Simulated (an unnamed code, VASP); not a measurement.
**CuO (Tenorite) in VASP and in the unnamed code**

```xyz
4
Lattice="2.3289 -1.7019 0.0000 2.3289 1.7019 0.0000 -0.8548 0.0000 5.0255" Properties=species:S:1:pos:R:3 pbc="T T T"
Cu    0.7371   -0.8401    2.5127
Cu    1.1645    0.8401    0.0000
O     1.6311    0.2822    3.7877
O     2.0585   -0.2822    1.2750
```

Change from the starting cell: volume scaled by 0.98.

Alike in both runs: task single point; functional PBE; k mesh 10 × 10 × 5; occupations fermi-dirac, width 0.05 eV; no spin polarisation.

|  | VASP | unnamed code |
| --- | --- | --- |
| version | VASP 6.6.1 | unnamed code |
| potentials or method | VASP PAW PBE potentials, release 64 (Cu, O) | unnamed-code PAW |
| plane-wave cutoff (eV) | 520 | 420 |
| valence electrons in the cell | 34 | 50 |

|  | VASP | unnamed code | unnamed code less VASP |
| --- | --- | --- | --- |
| gap on the k mesh at the Fermi level (eV) | none | none | - |
| pressure (GPa) | 10.4 | 9.7 | -0.72 |
| largest component of the traceless stress (GPa) | 2.41 | 2.31 | -0.100 |
| rms of the force components (eV/Å) | 0.472 | 0.459 | -0.0132 |

Atom by atom the forces differ by 0.025 eV/Å (rms over components). A gap of «none» marks a metal or a gap that the smearing closes. With one functional, cell and mesh, what is left measures potentials, basis and numerics. The two sets of potentials don't hold the same shells in valence.

Caveats: the run has no spin polarisation; semilocal functionals often make such compounds metallic where correlation or magnetic order opens a gap, which also shifts bond lengths; the pressure holds a Pulay correction of +0.7 GPa for the finite cutoff (unnamed code).

Cost of the runs:

|  | VASP | unnamed code |
| --- | --- | --- |
| wall time | not given | 15 s |
| run on | 1 core | 1 thread |
| processor | Intel Xeon Platinum 8488C (Sapphire Rapids) | Intel Xeon at 2.3 GHz |
| launch command | `mpirun -np 1 vasp_std > vasp.out` | `dft run input.yaml --threads 1 --pin off --max-ram 3584MiB --backend cpu --events-out ev --progress --plain --runs-dir out` |

Each run was timed once on a shared host, so it is rough. A run may also have computed things that aren't shown. The unnamed code was a development build.
